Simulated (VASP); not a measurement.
A calculation with VASP 6.6.1 of SiOs (ASE script, structure from a CIF):

File run.py:

```python
from ase.calculators.vasp import Vasp
from ase.dft.bandgap import bandgap
from ase.io import read

atoms = read('SiOs.cif', primitive_cell=True, subtrans_included=False)
calc = Vasp(
    directory='calc',
    xc='pbesol',
    pp='PBE',
    setups='minimal',
    prec='Accurate',
    encut=500,
    ediff=1e-06,
    ismear=0,
    sigma=0.1,
    lreal=False,
    lasph=True,
    nelm=100,
    algo='Normal',
    isif=2,
    lwave=False,
    lcharg=False,
    kpts=[9, 9, 9],
    gamma=True,
)
atoms.calc = calc

print('energy (eV):', atoms.get_potential_energy())
print('free energy (eV):', atoms.get_potential_energy(force_consistent=True))
print('forces (eV/A):')
print(atoms.get_forces())
print('stress (eV/A^3, Voigt):', atoms.get_stress())
print('Fermi level (eV):', calc.get_fermi_level())
gap, top, bottom = bandgap(calc)
print('band gap (eV):', gap, 'from (spin, k, band)', top, 'to', bottom)
```

File SiOs.cif:

```cif
data_SiOs
_cell_length_a 2.93778900
_cell_length_b 2.93778900
_cell_length_c 2.93778900
_cell_angle_alpha 90.00000000
_cell_angle_beta 90.00000000
_cell_angle_gamma 90.00000000
_space_group_name_H-M_alt 'Pm-3m'
_space_group_name_Hall '-P 4 2 3'
_space_group_IT_number 221
loop_
_space_group_symop_operation_xyz
'x,y,z'
'-x,-y,-z'
'-y,x,z'
'y,-x,-z'
'-x,-y,z'
'x,y,-z'
'y,-x,z'
'-y,x,-z'
'x,-y,-z'
'-x,y,z'
'-y,-x,-z'
'y,x,z'
'-x,y,-z'
'x,-y,z'
'y,x,-z'
'-y,-x,z'
'z,x,y'
'-z,-x,-y'
'z,-y,x'
'-z,y,-x'
'z,-x,-y'
'-z,x,y'
'z,y,-x'
'-z,-y,x'
'-z,x,-y'
'z,-x,y'
'-z,-y,-x'
'z,y,x'
'-z,-x,y'
'z,x,-y'
'-z,y,x'
'z,-y,-x'
'y,z,x'
'-y,-z,-x'
'x,z,-y'
'-x,-z,y'
'-y,z,-x'
'y,-z,x'
'-x,z,y'
'x,-z,-y'
'-y,-z,x'
'y,z,-x'
'-x,-z,-y'
'x,z,y'
'y,-z,-x'
'-y,z,x'
'x,-z,y'
'-x,z,-y'
loop_
_atom_site_label
_atom_site_type_symbol
_atom_site_symmetry_multiplicity
_atom_site_Wyckoff_symbol
_atom_site_fract_x
_atom_site_fract_y
_atom_site_fract_z
_atom_site_occupancy
Os1 Os 1 a 0.0000000000 0.0000000000 0.0000000000 1
Si1 Si 1 b 0.5000000000 0.5000000000 0.5000000000 1
```

Potentials or basis: VASP PAW PBE potentials, release 64 (Os, Si).

The run is started by

```console
$ python run.py
```

The cell comes from a database or a generator and needn't be the stable form of this composition.

Write the same calculation in another form: native input, structure from a POSCAR.

As run:

The input INCAR:

```
SYSTEM = SiOs
PREC = Accurate
ENCUT = 500
EDIFF = 1E-6
ISMEAR = 0
SIGMA = 0.1
LREAL = .False.
LASPH = .True.
NELM = 100
ALGO = Normal
ISIF = 2
LWAVE = .False.
LCHARG = .False.
GGA = PS
```

File KPOINTS:

```
Automatic mesh
0
Gamma
  9 9 9
  0 0 0
```

File POSCAR:

```
SiOs
2.9378
    0.999996255702      0.000000000000      0.000000000000
    0.000000000000      0.999996255702      0.000000000000
    0.000000000000      0.000000000000      0.999996255702
Os Si
1 1
Direct
    0.0000000000      0.0000000000      0.0000000000
    0.5000000000      0.5000000000      0.5000000000
```

Potentials or basis: VASP PAW PBE potentials, release 64 (Os, Si).

Run with:

```console
$ cat potpaw_PBE.64/Os/POTCAR potpaw_PBE.64/Si/POTCAR > POTCAR
$ mpirun -np 1 vasp_std > vasp.out
```

Both were run:

|  | ASE script, structure from a CIF | native input, structure from a POSCAR |
| --- | --- | --- |
| Pressure | 0.2 GPa | 0.2 GPa |
| Band gap on the k mesh | none (metal or under the smearing width) | none (metal or under the smearing width) |

Keys that steer only the numerical path or the files written may differ.

Caveat: the PAW data sets were made with another functional, which shifts forces and pressure a little.

Run times: of two timed runs behind this (PBEsol single point; inputs of 2 atoms), the shorter took 5.9 s of wall time and the longer 8.4 s, on one MPI rank of AMD EPYC 9R45 (Zen 5). The hosts were shared with other jobs.
